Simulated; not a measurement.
The system is TlI.

```
CELL_PARAMETERS angstrom
4.19800 0.00000 0.00000
0.00000 4.19800 0.00000
0.00000 0.00000 4.19800
ATOMIC_POSITIONS crystal
Tl 0.00000 0.00000 0.00000
I 0.50000 0.50000 0.50000
```

* Program: an electronic-structure code
* Task: relaxation of cell and atoms
* Functional: PBEsol
* Potentials or basis: all-electron LAPW, scalar-relativistic
* Basis error allowed: 0.001 eV/atom
* k mesh: 6 × 6 × 6
* Occupations: fermi-dirac, width 0.05 eV
* Spin: no spin polarisation

At the start: volume 36.99 Å³/atom.

Q: Where does the relaxation end?

A: Over 4 steps the energy falls by 4.5 meV/atom and the volume is 35.35 Å³/atom (-4.4 %); space group Pm-3m (No. 221, to 0.05 Å).

The path:
```
step  energy change (eV)  largest force (eV/Å)  volume (Å³)
   1              0.0000                0.0000        73.98
   2             -0.0071                0.0000        72.29
   3             -0.0091                0.0000        70.70
   4             -0.0091                0.0000        70.70
```

Final structure:
```
CELL_PARAMETERS angstrom
4.13506 0.00000 0.00000
0.00000 4.13506 0.00000
0.00000 0.00000 4.13506
ATOMIC_POSITIONS crystal
Tl 0.00000 0.00000 0.00000
I 0.50000 0.50000 0.50000
```

Timing: the PBEsol cell relaxation behind this (2 atoms in its input) took 18 s of wall time on one thread of Arm Neoverse V2, with a peak memory of 0.29 GiB. Launch command: `dft run input.yaml --threads 1 --pin off --max-ram 3072MiB --backend cpu --events-out ev --progress --plain --runs-dir out`. The host was shared with other jobs. The program was a development build.
